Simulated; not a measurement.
# YHg: computed properties

All numbers below come from DFT r2SCAN, scalar-relativistic, plane waves, PAW.

Cutoff 500 eV; k points 12×12×12 on the computed 2-atom cell (Γ-centred); Gaussian smearing, width 0.10 eV; no spin polarisation.

The structure is relaxed at this level of theory with its symmetry kept. Whether it is the stable form of this composition wasn't checked.

Space group Pm-3m (No. 221). a = 3.705 Å, b = 3.705 Å, c = 3.705 Å, α = 90.00°, β = 90.00°, γ = 90.00°
```json
{"atom": "Y", "site": "1b", "symmetry": "m-3m", "x": "0.5000", "y": "0.5000", "z": "0.5000"}
{"atom": "Hg", "site": "1a", "symmetry": "m-3m", "x": "0.0000", "y": "0.0000", "z": "0.0000"}
```

```
Space group                                       : Pm-3m (No. 221)
Volume per atom                                   : 25.42 Å³
Generalised Kohn–Sham band gap                    : none (metal)
Density of states at the Fermi level              : 1.55 states/eV per cell
Löwdin character within 0.5 eV of the Fermi level : Y 4d 80 %, unprojected 14 %
Bulk modulus                                      : 74 GPa
Its pressure derivative                           : 4.6
Bader charges (e)                                 : Y (1 in the cell) 1.66, Hg (1 in the cell) -1.66
```

Spin-orbit coupling is left out, which matters for the bands of heavy elements.

Wall time of the runs with 2 atoms in the input, where recorded: r2SCAN single point (8 runs), 10 to 42 s each; r2SCAN cell relaxation, 46 s. They ran on one thread of Arm Neoverse V1. The times give a sense of scale, and aren't a controlled comparison. The hosts were shared, and the program was a development build.
